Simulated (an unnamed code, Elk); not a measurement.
Files that Elk wrote for BeS, in atomic units. Level of theory: DFT, PBE, all-electron APW+lo, Dirac cores, scalar-relativistic bands in Elk 11.2.3 with local patches.

```
CELL_PARAMETERS angstrom
0.00000 2.42500 2.42500
2.42500 0.00000 2.42500
2.42500 2.42500 0.00000
ATOMIC_POSITIONS crystal
Be 0.00000 0.00000 0.00000
S 0.75000 0.75000 0.75000
```

The cell is COD entry 9008836, as deposited and not checked against the literature; nothing was relaxed. It is an old determination, and later ones may differ.

The runs use a Γ-centred 9×9×9 k mesh, Fermi–Dirac smearing of 0.0272 eV, R·Kmax = 8 on the mean sphere radius, lmax = 10, no spin polarisation; Elk's stock basis has no local orbital for empty d or f shells, so empty levels can lie too high; the unnamed code's LAPW agrees with Elk's plain run of this crystal within 0.15 eV in the gap (where the two part, Elk's levels and gaps are left out).

EVALCORE.OUT

```
Species :    1 (Be), atom :    1
 n =  1, l =  0, k =  1 :   -3.475465640    
Species :    2 (S), atom :    1
 n =  1, l =  0, k =  1 :   -87.96195493    
 n =  2, l =  0, k =  1 :   -7.341909839    
 n =  2, l =  1, k =  1 :   -5.343089398    
 n =  2, l =  1, k =  2 :   -5.296746086
```

LINENGY.OUT

```
Species : 1 (Be), atom : 1
 APW functions :
  l = 0, energy derivative = 0 :   0.1500000000    
  l = 1, energy derivative = 0 :   0.1500000000    
  l = 2, energy derivative = 0 :   0.1500000000    
  l = 3, energy derivative = 0 :   0.1500000000    
  l = 4, energy derivative = 0 :   0.1500000000    
  l = 5, energy derivative = 0 :   0.1500000000    
  l = 6, energy derivative = 0 :   0.1500000000    
  l = 7, energy derivative = 0 :   0.1500000000    
  l = 8, energy derivative = 0 :   0.1500000000    
  l = 9, energy derivative = 0 :   0.1500000000    
  l = 10, energy derivative = 0 :   0.1500000000    
 local-orbital functions :
  l.o. = 1, l = 0, energy derivative = 0 :   0.1500000000    
  l.o. = 1, l = 0, energy derivative = 1 :   0.1500000000    
  l.o. = 2, l = 1, energy derivative = 0 :   0.1500000000    
  l.o. = 2, l = 1, energy derivative = 1 :   0.1500000000    
  l.o. = 3, l = 1, energy derivative = 0 :   0.1500000000    
  l.o. = 3, l = 1, energy derivative = 1 :   0.1500000000    
  l.o. = 3, l = 1, energy derivative = 2 :   0.1500000000    
Species : 2 (S), atom : 1
 APW functions :
  l = 0, energy derivative = 0 :   0.1500000000    
  l = 1, energy derivative = 0 :   0.1500000000    
  l = 2, energy derivative = 0 :   0.1500000000    
  l = 3, energy derivative = 0 :   0.1500000000    
  l = 4, energy derivative = 0 :   0.1500000000    
  l = 5, energy derivative = 0 :   0.1500000000    
  l = 6, energy derivative = 0 :   0.1500000000    
  l = 7, energy derivative = 0 :   0.1500000000    
  l = 8, energy derivative = 0 :   0.1500000000    
  l = 9, energy derivative = 0 :   0.1500000000    
  l = 10, energy derivative = 0 :   0.1500000000    
 local-orbital functions :
  l.o. = 1, l = 0, energy derivative = 0 :   0.1500000000    
  l.o. = 1, l = 0, energy derivative = 1 :   0.1500000000    
  l.o. = 2, l = 1, energy derivative = 0 :   0.1500000000    
  l.o. = 2, l = 1, energy derivative = 1 :   0.1500000000    
  l.o. = 3, l = 0, energy derivative = 0 :   0.1500000000    
  l.o. = 3, l = 0, energy derivative = 0 :   0.7200758380E-01
```

(1) The reference level, the valence-band top, lies at 0.16455 Ha. How far below it, in eV, is the 1s level of the first atom?

Results:

(1) 99.05 eV.

Wall-clock times with 2 atoms in the input: unnamed code, 6 s on one thread of Intel Xeon 6975P-C (Granite Rapids). Some hosts were shared, so the times are rough. The unnamed code was a development build.
